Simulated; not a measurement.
All numbers below come from DFT PBE, scalar-relativistic, plane waves, PAW. Settings: cutoff 420 eV, Γ-centred meshes spaced at most about 0.3 Å⁻¹, and about 0.25 Å⁻¹ or finer for metals (2π included), Gaussian smearing. No spin polarisation in the final relaxations.

All energies are static (0 K, no zero-point motion). Lower structures may exist.

Question: Order these relaxed structures of GePd2 by energy, lowest first, with the energy over the lowest of them.
A.

Space group P-62m (No. 189). a = 6.751 Å, b = 6.751 Å, c = 3.516 Å, α = 90.00°, β = 90.00°, γ = 120.00°
| atom | site | symmetry | x | y | z |
| --- | --- | --- | --- | --- | --- |
| Ge | 2c | -6.. | 0.6667 | 0.3333 | 0.0000 |
| Ge | 1b | -62m | 0.0000 | 0.0000 | 0.5000 |
| Pd | 3g | m2m | 0.6075 | 0.0000 | 0.5000 |
| Pd | 3f | m2m | 0.0000 | 0.2679 | 0.0000 |

B.

Space group P-3m1 (No. 164). a = 4.170 Å, b = 4.170 Å, c = 3.127 Å, α = 90.00°, β = 90.00°, γ = 120.00°
```tsv
atom	site	symmetry	x	y	z
Ge	1b	-3m.	0.0000	0.0000	0.5000
Pd	2d	3m.	0.3333	0.6667	0.7557
```

C.

Space group F-43m (No. 216). a = 6.000 Å, b = 6.000 Å, c = 6.000 Å, α = 90.00°, β = 90.00°, γ = 90.00°
| atom | site | symmetry | x | y | z |
| --- | --- | --- | --- | --- | --- |
| Ge | 4c | -43m | 0.2500 | 0.2500 | 0.2500 |
| Pd | 4d | -43m | 0.2500 | 0.2500 | 0.7500 |
| Pd | 4b | -43m | 0.5000 | 0.0000 | 0.0000 |

Answer: A (0 meV/atom), B (88 meV/atom), C (431 meV/atom). Forms: A Fe2P type, P-62m; B P-3m1; C F-43m. Counting Ge atoms around Pd (those within 1.25 times the shortest such distance or 1.15 times the sum of covalent radii, 1.27 where that leaves under three; a slash parts the counts of unlike sites): A has Pd 4/5; B has Pd 3; C has Pd 4/6.

The P-62m cell at 15.4 Å³/atom was relaxed from a Materials Project cell. Cells relaxed within their symmetry can be saddle points. Some structure types and database cells were kept out of the candidates from the start, so a known form may be missing.

Time and hardware: 3 of the runs behind this (PBE cell relaxation; inputs of 3 to 9 atoms) needed 67 s to 5.1 min of wall time each, on one thread of Arm Neoverse V2. Launch command: `dft run input.yaml --threads 1 --pin off --max-ram 2560MiB --backend cpu --events-out ev --progress --plain --runs-dir out`. The hosts were shared, so the times are rough. The program was a development build.
